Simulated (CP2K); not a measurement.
Runs of CP2K 2026.2 on LaSb. It takes space group Fm-3m (No. 225, cubic). Conventional cell: a = 6.490 Å, b = 6.490 Å, c = 6.490 Å, α = 90.00°, β = 90.00°, γ = 90.00°. La (site symmetry m-3m) is surrounded by 6 Sb at 3.24 to 3.25 Å. Sb (site symmetry m-3m) has 6 La at 3.24 to 3.25 Å as nearest neighbours. 

| task | level | potentials or basis | smearing | EPS_DEFAULT | NGRIDS | points a segment of the path (NPOINTS) | bands added on the path | CUTOFF of the grids | gap on the mesh (eV) | pressure (GPa) | V0 of scaled cells (Å³/atom) | B0 (GPa) |
| --- | --- | --- | --- | --- | --- | --- | --- | --- | --- | --- | --- | --- |
| band structure | SCAN | POTENTIAL_UZH La GTH-SCAN-q11, Sb GTH-SCAN-q5; TZVP-MOLOPT-SR-GTH, TZVP-MOLOPT-SCAN-GTH basis | fermi-dirac 0.0259 eV | 1.0E-9 | 4 | 6 | 6 | 675 Ry | none | (a) | - | - |
| equation of state | LDA | GTH_POTENTIALS La GTH-PADE-q11, Sb GTH-PADE-q5; TZVP-MOLOPT-SR-GTH, TZVP-MOLOPT-PBE-GTH basis | fermi-dirac 0.05 eV | 1.0E-10 | 4 | - | - | 450 Ry | - | - | (b) | 62 |
| band structure | r2SCAN | POTENTIAL_UZH La GTH-SCAN-q11, Sb GTH-SCAN-q5; TZVP-MOLOPT-SR-GTH, TZVP-MOLOPT-SCAN-GTH basis | fermi-dirac 0.05 eV | 1.0E-9 | 5 | 6 | 6 | 675 Ry | none | 1.2 | - | - |
| band structure | TASK | POTENTIAL_UZH La GTH-SCAN-q11, Sb GTH-SCAN-q5; TZVP-MOLOPT-SR-GTH, TZVP-MOLOPT-SCAN-GTH basis | fermi-dirac 0.05 eV | 1.0E-10 | 4 | 10 | 4 | 675 Ry | none | 6.0 | - | - |
| band structure | r2SCAN | POTENTIAL_UZH La GTH-SCAN-q11, Sb GTH-SCAN-q5; TZVP-MOLOPT-SR-GTH, TZVP-MOLOPT-SCAN-GTH basis | fermi-dirac 0.0259 eV | 1.0E-10 | 5 | 6 | 6 | 675 Ry | none | 1.2 | - | - |
| band structure | LDA | GTH_POTENTIALS La GTH-PADE-q11, Sb GTH-PADE-q5; TZVP-MOLOPT-SR-GTH, TZVP-MOLOPT-PBE-GTH basis | fermi-dirac 0.05 eV | 1.0E-10 | 4 | 10 | 6 | 450 Ry | none | -2.1 | - | - |
| equation of state | r2SCAN | POTENTIAL_UZH La GTH-SCAN-q11, Sb GTH-SCAN-q5; TZVP-MOLOPT-SR-GTH, TZVP-MOLOPT-SCAN-GTH basis | fermi-dirac 0.01 eV | 1.0E-10 | 4 | - | - | 675 Ry | - | - | 34.90 | 54 |
| band structure | LDA | GTH_POTENTIALS La GTH-PADE-q11, Sb GTH-PADE-q5; TZVP-MOLOPT-SR-GTH, TZVP-MOLOPT-PBE-GTH basis | fermi-dirac 0.0259 eV | 1.0E-9 | 4 | 6 | 6 | 450 Ry | none | -2.1 | - | - |
| equation of state | LDA | GTH_POTENTIALS La GTH-PADE-q11, Sb GTH-PADE-q5; TZVP-MOLOPT-SR-GTH, TZVP-MOLOPT-PBE-GTH basis | fermi-dirac 0.1 eV | 1.0E-10 | 4 | - | - | 450 Ry | - | - | 32.95 | 62 |
| band structure | LDA | GTH_POTENTIALS La GTH-PADE-q11, Sb GTH-PADE-q5; TZVP-MOLOPT-SR-GTH, TZVP-MOLOPT-PBE-GTH basis | fermi-dirac 0.1 eV | 1.0E-10 | 5 | 10 | 6 | 450 Ry | none | -2.1 | - | - |

Alike in all rows: no spin polarisation; cell as given; k mesh 7 × 7 × 7.

Problem. Estimate the missing entries.

Solution. (a) 1.0; (b) 32.97.

Caveats: the basis of atomic orbitals isn't converged, which shifts pressures, moduli and gaps; the potentials were made for another functional, which shifts forces and pressure (some runs).

A k mesh can miss the band edges, and the runs leave out spin-orbit coupling on La, Sb.

A gap of «none» marks a metal or a gap under the smearing width.

Not every run made on this cell is shown here.

Wall-clock times with 2 atoms in the input: LDA band structure (3 runs), 50 to 67 s each; r2SCAN band structure (2 runs), 2.4 to 2.6 min each; SCAN band structure, 3.2 min; TASK band structure, 3.4 min; LDA equation of state (2 runs), 7.5 to 8.1 min each; r2SCAN equation of state, 26 min. They ran on one thread of Arm Neoverse V1 or Arm Neoverse V2. Each time covers all that its run computed. The hosts were shared with other jobs.
